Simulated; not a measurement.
A run of the program is set up as follows.

Contents of input.yaml:

```yaml
crystal:
  lattice: { a: 4.198, b: 4.198, c: 4.198, alpha: 90.0, beta: 90.0, gamma: 90.0 }
  space_group: 221
  reduce_to_primitive: true
  atoms:
    - { symbol: Tl, wyckoff: "1a", position: [0.0, 0.0, 0.0] }
    - { symbol: I, wyckoff: "1b", position: [0.5, 0.5, 0.5] }
hamiltonian:
  xc: r2scanh
  pseudopotentials: { kind: paw_fr }
  dispersion: d4
magnetization:
  noncollinear: true
  spin_orbit: true
kpoints:
  mp_grid: { grid: [3, 3, 3] }
scf:
  occupations: { method: gaussian, width: 0.15 }
output:
  forces: true
  stress: true
  eigenvalues: true
  write_density: true
  write_potential: true
  elf: true
  volumetric_format: npy
```

Potentials or basis: built-in PAW.

Launch:

```console
$ dft run input.yaml --threads 1 --pin off --max-ram 2560MiB --backend cpu --events-out ev --progress --plain --runs-dir out
```

(1) Predict the band gap on the k mesh.

(2) What does it give for the pressure?

Results:

(1) 3.31 eV, indirect (least direct gap 3.77 eV).

(2) 1.3 GPa.

Caveat: the k mesh is coarse (spacing up to 0.50 Å⁻¹), so the values aren't converged, least of all with exact exchange; odd divisions of the mesh miss points on the zone boundary, where band edges often lie, so the gap on the mesh can be too wide; the PAW data sets come from PBE, with cores solved anew for the run's functional, which leaves a small shift of forces and pressure; the thresholds are loose for stress.

Cost: the run behind this (2 atoms in its input) took 52 s of wall time on one thread of AMD EPYC 9B45 (Zen 5), with a peak memory of 1.4 GiB. The host was shared, and the program was a development build.
